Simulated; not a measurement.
CaF2: a sublattice moved along a line

The calculation used an electronic-structure code, DFT PBE, scalar-relativistic, plane waves, PAW. Settings: plane waves to 420 eV, k-mesh 8×8×8 (Γ-centred), Gaussian smearing 0.05 eV. No spin polarisation. Energies are free energies at this smearing, counted from the undisturbed cell; pressure is positive in compression.

The undisturbed cell (as given, not relaxed at this level; it stands at 2.2 GPa):

```yaml
crystal:
  lattice:
    - [0.00000, 2.73125, 2.73125]
    - [2.73125, 0.00000, 2.73125]
    - [2.73125, 2.73125, 0.00000]
  atoms:
    - { symbol: Ca, position: [0.00000, 0.00000, 0.00000] }
    - { symbol: F, position: [0.25000, 0.25000, 0.25000] }
    - { symbol: F, position: [0.75000, 0.75000, 0.75000] }
```

Every Ca atom is moved by x along the Cartesian unit vector (0.577, 0.577, 0.577); the cell and all other atoms stay fixed.

```tsv
x (Å)	ΔE (meV/cell)
-0.2000	93.7
-0.1000	22.1
0.0000	0.0
0.0250	1.4
0.0500	5.4
0.0750	12.3
0.1250	34.9
0.1500	50.9
0.1750	70.4
```

Question: Predict the pressure (GPa) at each point.

Answer:
```tsv
x (Å)	pressure (GPa)
-0.2000	3.8
-0.1000	2.6
0.0000	2.2
0.0250	2.2
0.0500	2.3
0.0750	2.4
0.1250	2.8
0.1500	3.1
0.1750	3.4
```

Run times: 9 of the runs behind this (PBE single point; inputs of 3 atoms) needed 1.5 to 6.5 s of wall time each (median 5.6 s), on one thread of Arm Neoverse V1 (where recorded). Some hosts were shared with other jobs. The program was a development build.
